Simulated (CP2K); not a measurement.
# CuO in CP2K: the effect of functional

Crystal: CuO.

```
Cu O
1.0
     2.99327    0.00000    0.00000
     1.49663    2.59225    0.00000
     1.49663    0.86408    4.88799
Cu O
2 2
Direct
  0.50389 0.47699 0.48801
  0.00389 0.97699 0.98801
  0.74611 0.77301 0.76199
  0.24611 0.27301 0.26199
```

The cell comes from a database or a generator and needn't be the stable form of this composition.

The cell isn't the ideal one: atoms moved 0.2 Å in one direction.

Alike in all runs:

```yaml
Program: CP2K 2026.2
Task: atomic charges
Potentials_or_basis: POTENTIAL_UZH Cu GTH-PBE-q11, O GTH-PBE-q6; TZVP-MOLOPT-PBE-GTH basis
Density_cutoff: 11565 eV
k_mesh: 10 × 10 × 6
Occupations: fermi-dirac, width 0.05 eV
Spin: no spin polarisation
```

**Question.** One run gave: pressure -12.1 GPa. Which functional did it use?
A. rev-vdW-DF2
B. LDA
C. HLE17
D. PBEsol
E. optB88-vdW

**Answer.** C.

```csv
functional,pressure (GPa)
LDA,-4.9
PBEsol,0.2
rev-vdW-DF2,6.1
optB88-vdW,8.6
OLYP,8.4
HLE17,-12.1
```

Caveats: the potentials were made for another functional, which shifts forces and pressure; the basis of atomic orbitals isn't converged, which shifts pressures, moduli and gaps; the run has no spin polarisation; the potentials were made for a functional far from this one (some runs).

Runs at the PBE level aren't shown here.

Cost: 6 timed runs behind this (inputs of 4 atoms) took 3 to 6.1 min of wall time each (median 3.3 min), on 2 MPI ranks of Arm Neoverse V1. Launch command: `OMP_NUM_THREADS=1 mpirun -n 2 cp2k.psmp -i cuo_charges.inp -o cuo_charges.out`. The hosts were shared with other jobs, which can slow a run.
